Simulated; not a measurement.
# Mg7O8: the cost of one run

Method: DFT PBE, scalar-relativistic, plane waves, PAW.

The COD cell was measured well above room temperature, so it is larger than a cold one.

## Step 1: The starting structure

Symmetry: Fm-3m, No. 225, cubic system. The conventional cell has a = 8.508 Å, b = 8.508 Å, c = 8.508 Å, α = 90.00°, β = 90.00°, γ = 90.00°. Mg (site symmetry mmm) is surrounded by 6 O at 2.13 Å. Around Mg (site symmetry m-3m) lie 6 O at 2.13 Å. Around O (site symmetry 4mm) lie 5 Mg at 2.13 Å. O (site symmetry -43m) is surrounded by 6 Mg at 2.13 Å.

As a file:

```cif
data_structure
_symmetry_space_group_name_H-M 'Fm-3m'
_symmetry_Int_Tables_number 225
_cell_length_a 8.5077
_cell_length_b 8.5077
_cell_length_c 8.5077
_cell_angle_alpha 90.000
_cell_angle_beta 90.000
_cell_angle_gamma 90.000
_cell_volume 615.79
loop_
_atom_site_label
_atom_site_type_symbol
_atom_site_symmetry_multiplicity
_atom_site_Wyckoff_symbol
_atom_site_fract_x
_atom_site_fract_y
_atom_site_fract_z
_atom_site_occupancy
Mg1 Mg 24 d 0.25000 0.75000 0.50000 1
Mg2 Mg 4 b 0.50000 0.00000 0.00000 1
O1 O 24 e 0.75000 0.00000 0.00000 1
O2 O 8 c 0.25000 0.75000 0.75000 1
```

It is built from the cell relaxed beforehand with the same method (9.62 Å³/atom).

## Step 2: Setting up the jump

The supercell lacks one Mg atom, at fractional position (0.000, 0.000, 0.500), and holds 15 atoms. Atom 1 (Mg), 3.01 Å away, is to jump into the empty site. The cell is fixed.

## Step 3: Relaxing around the vacancy

The input, input.yaml:

```yaml
crystal:
  lattice:
    - [0.0, 4.2538458108, -4.2538458108]
    - [4.2538458108, 4.2538458108, 0.0]
    - [4.2538458108, 0.0, -4.2538458108]
  atoms:
    - { symbol: Mg, position: [0.0, 0.5, 0.5] }
    - { symbol: Mg, position: [0.5, 0.0, 0.5] }
    - { symbol: Mg, position: [0.5, 0.5, 0.5] }
    - { symbol: Mg, position: [0.0, 0.0, 1.0] }
    - { symbol: Mg, position: [0.0, 0.5, 1.0] }
    - { symbol: Mg, position: [0.5, 0.0, 1.0] }
    - { symbol: Mg, position: [0.5, 0.5, 1.0] }
    - { symbol: O, position: [0.25, 0.75, 0.25] }
    - { symbol: O, position: [0.25, 0.25, 0.25] }
    - { symbol: O, position: [0.75, 0.75, 0.25] }
    - { symbol: O, position: [0.75, 0.25, 0.25] }
    - { symbol: O, position: [0.25, 0.75, 0.75] }
    - { symbol: O, position: [0.25, 0.25, 0.75] }
    - { symbol: O, position: [0.75, 0.75, 0.75] }
    - { symbol: O, position: [0.75, 0.25, 0.75] }
basis:
  ecutwfc: 420
kpoints:
  mp_grid: { grid: [4, 4, 4] }
hamiltonian:
  xc: pbe
scf:
  occupations: { method: gaussian, width: 0.05 }
output:
  forces: true
  stress: true
  eigenvalues: true
  write_density: true
  write_potential: true
  elf: true
  volumetric_format: npy
relax:
  adjacent_minimum: "off"
  f_tol: 0.02
  max_steps: 50
```

The run is started by

```sh
$ dft run input.yaml --threads 4 --pin off --max-ram 9216MiB --backend cpu --events-out ev --progress --plain --runs-dir out
```

What time and memory should one allow on 4 threads of Arm Neoverse V2, shared host?

About 6.6 s, with a peak of 0.58 GiB.
